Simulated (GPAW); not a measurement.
# AlGaN2 (P-4m2) in GPAW: further runs, part 2 of 2

GPAW 26.7.0.

### Step 3. Equation of state, LDA

run.py reads:

```python
from ase import Atoms
from ase.eos import EquationOfState
from ase.io import Trajectory
from ase.units import GPa
from gpaw import GPAW, PW

atoms = Atoms(['Ga', 'Al', 'N', 'N'],
              cell=[[3.1408770487, 0.0, 0.0],
                    [0.0, 3.1408770487, 0.0],
                    [0.0, 0.0, 4.42383794]],
              scaled_positions=[[0.0, 0.0, 0.0],
                                [0.5, 0.5, 0.5],
                                [0.0, 0.5, 0.26173519],
                                [0.5, 0.0, 0.73826481]],
              pbc=True)

traj = Trajectory('eos.traj', 'w')
volumes, energies = [], []
for x in [0.94, 0.96, 0.98, 1.0, 1.02, 1.04, 1.06]:
    a = atoms.copy()
    a.set_cell(atoms.cell * x**(1 / 3), scale_atoms=True)
    calc = GPAW(mode=PW(800),
                xc='LDA',
                kpts={'size': (7, 7, 5), 'gamma': True},
                occupations={'name': 'fermi-dirac', 'width': 0.05},
                nbands=18,
                convergence={'density': 1e-05, 'energy': 1e-05},
                maxiter=150,
                txt=f'eos-{x:.2f}.txt')
    a.calc = calc
    energies.append(a.get_potential_energy(force_consistent=True))
    volumes.append(a.get_volume())
    p = -a.get_stress()[:3].mean() / GPa
    calc.write(f'eos-{x:.2f}.gpw')
    traj.write(a)
    print(f'{x:.2f} {volumes[-1]:10.4f} A^3 {energies[-1]:14.6f} eV {p:9.3f} GPa', flush=True)

v0, e0, B = EquationOfState(volumes, energies, eos='birchmurnaghan').fit()
print(f'V0 = {v0:.4f} A^3, E0 = {e0:.6f} eV, B0 = {B / GPa:.2f} GPa')
```

Potentials or basis: the program's PAW data sets (release 1.2.1) made for this functional, pw.

Started as:

```sh
$ OMP_NUM_THREADS=1 python run.py
```

The log of the run:

```text
__  _  _
 | _ |_)|_||  |
 |__||  | ||/\| - 26.7.0

Input parameters:
  mode=PW(ecut=800.0),
  convergence={'density': 1e-05, 'energy': 1e-05},
  kpts=MonkhorstPack(size=(7, 7, 5), gamma=True),
  maxiter=150,
  nbands=18,
  occupations=Occupations(name='fermi-dirac', width=0.05),
  xc=XC(name='LDA')

Diagonalizing LCAO Hamiltonian
Converting LCAO to pw mode
   .-------.
  /|       |
 * |       |
 | | N     |
 | |  Al   |
 |N.-------.
 |/       /
 Ga------*

Atoms  # Å, Bohr magnetons
|   | symbol |        x |        y |        z |    initial magnetic moments |
|---|--------|----------|----------|----------|-----------------------------|
| 0 |     Ga | 0.000000 | 0.000000 | 0.000000 | ( 0.0000,  0.0000,  0.0000) |
| 1 |     Al | 1.538380 | 1.538380 | 2.166765 | ( 0.0000,  0.0000,  0.0000) |
| 2 |      N | 0.000000 | 1.538380 | 1.134237 | ( 0.0000,  0.0000,  0.0000) |
| 3 |      N | 1.538380 | 0.000000 | 3.199293 | ( 0.0000,  0.0000,  0.0000) |

Unit cell  # Å
| periodic |        x |        y |        z |  lengths |    angles |
|----------|----------|----------|----------|----------|-----------|
|      yes | 3.076760 | 0.000000 | 0.000000 | 3.076760 | 90.000000 |
|      yes | 0.000000 | 3.076760 | 0.000000 | 3.076760 | 90.000000 |
|      yes | 0.000000 | 0.000000 | 4.333530 | 4.333530 | 90.000000 |

Number of symmetries: 8
Symmetry operations  # r_c * U_cc + t_c -> r_c
|   | kind |            matrix            |
|---|------|------------------------------|
| 0 |  E   |  1, 0, 0,  0, 1, 0,  0, 0, 1 |
| 1 |  σ   |  1, 0, 0,  0,-1, 0,  0, 0, 1 |
| 2 |  C2  |  0, 1, 0,  1, 0, 0,  0, 0,-1 |
| 3 |  S4  |  0, 1, 0, -1, 0, 0,  0, 0,-1 |
| 4 |  S4  |  0,-1, 0,  1, 0, 0,  0, 0,-1 |
| 5 |  C2  |  0,-1, 0, -1, 0, 0,  0, 0,-1 |
| 6 |  σ   | -1, 0, 0,  0, 1, 0,  0, 0, 1 |
| 7 |  C2  | -1, 0, 0,  0,-1, 0,  0, 0, 1 |

BZ-sampling:
  Number of BZ points: 245
  Number of IBZ points: 30

  Monkhorst-Pack size: [7, 7, 5]
  Monkhorst-Pack shift: [0, 0, 0]

K-points  # in reciprocal-cell coordinates
|     |                                coordinates |     weight |
|-----|--------------------------------------------|------------|
|   0 | (  0.00000000,   0.00000000,   0.00000000) | 0.00408163 |
|   1 | (  0.00000000,   0.00000000,   0.20000000) | 0.00816327 |
|   2 | (  0.00000000,   0.00000000,   0.40000000) | 0.00816327 |
|   3 | (  0.14285714,   0.00000000,   0.00000000) | 0.01632653 |
|   4 | (  0.14285714,   0.00000000,   0.20000000) | 0.03265306 |
|   5 | (  0.14285714,   0.00000000,   0.40000000) | 0.03265306 |
|   6 | (  0.14285714,   0.14285714,   0.00000000) | 0.01632653 |
|   7 | (  0.14285714,   0.14285714,   0.20000000) | 0.03265306 |
|   8 | (  0.14285714,   0.14285714,   0.40000000) | 0.03265306 |
|   9 | (  0.28571429,   0.00000000,   0.00000000) | 0.01632653 |
[... 84 lines left out ...]
      lmax: 2
    cutoffs:
      filter: 1.11  # [Å]
      core: 0.96  # [Å]
    projectors
    | kind |    occ | energy [eV] | rcut [Å] |
    |------|--------|-------------|----------|
    |   2s |  2.000 |     -18.420 |    0.603 |
    |   2p |  3.000 |      -7.237 |    0.529 |
    |    s |        |       8.791 |    0.603 |
    |    p |        |      19.974 |    0.529 |
    |    d |        |       0.000 |    0.577 |

    Using partial waves for N as LCAO basis

Reference energy: -62328.226297  # eV

eigensolver:
  PPCG
  Converge bands: occupied
  niter=2

density mixing:
  MSR1-Mixer
  Pratt-step length: 0.05
  Maximum mixing coefficient: 0.75
  Old densities: 10
  SVD Regularization: 0.005
  Good broyden scale: 1.0
  Trust region scale: 1.0
  Backstep threshold: 4.0
  History deletion threshold: 6.0
  Fourier metric: weight=20.0, sigma=0.015

occupation numbers:
  Fermi-Dirac:
    width: 0.0500  # eV

poisson solver:
  ecut: 6400.0  # eV

xc functional:
  name: None

convergence criteria:
- Maximum integral of absolute [dens]ity change: 1e-05 electrons / valence electron
- Maximum [total energy] change in last 3 cyles: 1e-05 eV / valence electron
- Maximum integral of absolute [eigenst]ate change: 4e-08 eV^2 / valence electron
maximum number of iterations: 150

SCF iterations
|iter     | |      energy | eigst |  dens |
|---------|-|-------------|-------|-------|
|iter:   1| |  -34.477108 | -0.08 |       |
|iter:   2| |  -33.383216 | -1.83 | -0.55 |
|iter:   3| |  -30.184910 | -0.58 | -0.61 |
|iter:   4| |  -30.153898 | -2.79 | -1.28 |
|iter:   5| |  -30.146742 | -3.36 | -1.58 |
|iter:   6| |  -30.146774 | -5.51 | -2.73 |
|iter:   7| |  -30.146782c| -6.39 | -3.11 |
|iter:   8| |  -30.146783c| -7.98c| -4.01 |
|iter:   9| |  -30.146783c| -8.34c| -4.68 |
|iter:  10| |  -30.146783c| -9.22c| -5.62c|

Converged in 10 steps
Energy contributions relative to reference atoms: (reference = -62328.226297)

Energy contributions:
  Kinetic:          70.152651
  Coulomb:         -60.648521
  Zero:              0.234761
  External:          0.000000
  Xc:              -39.885673
  Entropy:          -0.000000
  Spinorbit:         0.000000
  ----------------------------
  Free energy:     -30.146783
  Extrapolated:    -30.146783

dipole moment: (-15.410773, -15.410773, -10.981103)  # |e|*Ang

Fermi level: 8.445
Eigenvalues  # (at kpt = [0.000, 0.000, 0.000])
| band index |      eig [eV] | occ [0-2] |
|------------|---------------|-----------|
|          0 |        -9.200 |     2.000 |
|          1 |        -5.927 |     2.000 |
|          2 |         0.732 |     2.000 |
|          3 |         4.136 |     2.000 |
|          4 |         4.136 |     2.000 |
|          5 |         6.328 |     2.000 |
[... 8 lines left out ...]
|         14 |        19.882 |     0.000 |
|         15 |        22.041 |     0.000 |
|        ... |               |           |
|         17 |        25.288 |     0.000 |

Gap: 3.444 eV
Transition (v -> c):
  (s=0, k=0, n=7, [0.00, 0.00, 0.00]) -> (s=0, k=0, n=8, [0.00, 0.00, 0.00])
No difference between direct/indirect transitions

Stress tensor  # eV/Ang^3
|         x |         y |         z |
|-----------|-----------|-----------|
| -0.089488 |  0.000000 | -0.000000 |
|  0.000000 | -0.089488 |  0.000000 |
| -0.000000 |  0.000000 | -0.090289 |

# Writing to eos-0.94.gpw (mode='')
```

stdout:

```text
0.94    41.0231 A^3     -30.146783 eV    14.380 GPa
0.96    41.8960 A^3     -30.213475 eV     8.804 GPa
0.98    42.7688 A^3     -30.251653 eV     3.802 GPa
1.00    43.6416 A^3     -30.263628 eV    -0.700 GPa
1.02    44.5145 A^3     -30.252121 eV    -4.747 GPa
1.04    45.3873 A^3     -30.219864 eV    -8.380 GPa
1.06    46.2601 A^3     -30.168611 eV   -11.645 GPa
V0 = 43.6383 A^3, E0 = -30.263563 eV, B0 = 214.16 GPa
```

eos-0.96.txt:

```text
SCF iterations
|iter     | |      energy | eigst |  dens |
|---------|-|-------------|-------|-------|
|iter:   1| |  -34.453130 | -0.10 |       |
|iter:   2| |  -33.371892 | -1.83 | -0.56 |
|iter:   3| |  -30.250734 | -0.60 | -0.61 |
|iter:   4| |  -30.220638 | -2.82 | -1.28 |
|iter:   5| |  -30.213437 | -3.38 | -1.57 |
[... 43 lines left out ...]
|        ... |               |           |
|         17 |        24.854 |     0.000 |

Gap: 3.278 eV
Transition (v -> c):
  (s=0, k=0, n=7, [0.00, 0.00, 0.00]) -> (s=0, k=0, n=8, [0.00, 0.00, 0.00])
No difference between direct/indirect transitions

Stress tensor  # eV/Ang^3
|         x |         y |         z |
|-----------|-----------|-----------|
| -0.054649 |  0.000000 |  0.000000 |
|  0.000000 | -0.054649 |  0.000000 |
|  0.000000 |  0.000000 | -0.055562 |

# Writing to eos-0.96.gpw (mode='')
```

Wall time 79 s (1 thread of Intel Xeon 6975P-C (Granite Rapids), shared host); peak memory 0.26 GiB.

What came out:

- Equilibrium volume: 10.91 Å³/atom
- Bulk modulus at fixed shape and positions: 214 GPa
- Pressure derivative of the bulk modulus: 4.3

Energy against volume, from the lowest point:
```csv
volume (Å³/atom),energy (meV/atom)
10.256,29.21
10.474,12.54
10.692,2.99
10.910,0.00
11.129,2.88
11.347,10.94
11.565,23.75
```

Caveat: the data sets keep Ga 3d, Li 1s and Be 1s frozen, and some such compounds lay over 1.5 % in volume off other programs; the cell was scaled at fixed shape and fractional positions, which overstates the stiffness of a crystal with free parameters, most of all of layers and chains.
